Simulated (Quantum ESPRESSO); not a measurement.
**Cd in Quantum ESPRESSO: the effect of target pressure**

The system is Cd.

```
CELL_PARAMETERS angstrom
2.97887 0.00000 0.00000
-1.48944 2.57978 0.00000
0.00000 0.00000 5.61765
ATOMIC_POSITIONS crystal
Cd 0.66667 0.33333 0.75000
Cd 0.33333 0.66667 0.25000
```

Alike in all runs:

```yaml
Program: Quantum ESPRESSO 7.5
Task: phonons
Functional: PBEsol
Potentials_or_basis: GBRV 1.5 PBEsol
Cutoff: 612 eV
Density_cutoff: 4898 eV
k_mesh: 7 × 7 × 4
Occupations: cold, width 0.2 eV
Spin: no spin polarisation
```

Each run relaxes the cell or the atoms first.

| target pressure | relaxed volume (Å³/atom) | highest phonon frequency (cm⁻¹) |
| --- | --- | --- |
| 0 GPa | 20.86 | 102 |
| 5 GPa | 19.46 | 126 |
| 10 GPa | 18.48 | 145 |
| 20 GPa | 17.14 | 176 |
| 40 GPa | ? | ? |

Problem. What does the run with target pressure 40 GPa give?

Solution. Relaxed volume 15.49 Å³/atom; highest phonon frequency 229 cm⁻¹.

Worked out: In Murnaghan's law V^(-B') rises as a straight line in P. The other rows fit best with B' = 4.9, V0 = 20.86 Å³/atom and B0 = 61 GPa, which gives 15.54 Å³/atom at 40 GPa, against the run's 15.49. A parabola through the other rows of the highest phonon frequency, of slope -0.133 cm⁻¹ per GPa there, extrapolates to 199 cm⁻¹, against the run's 229.

Caveats: the mesh is thin for the phonons of a metal; the cell is more than 3 GPa from zero pressure, which shifts response properties (some runs); the volume moved by over 15 % at a fixed basis, so the end points are rough (some runs).

Timing: 5 timed runs behind this (PBEsol phonon) took 3.4 to 3.6 min of wall time each (median 3.5 min), on one thread of Arm Neoverse V2. The hosts were shared with other jobs.
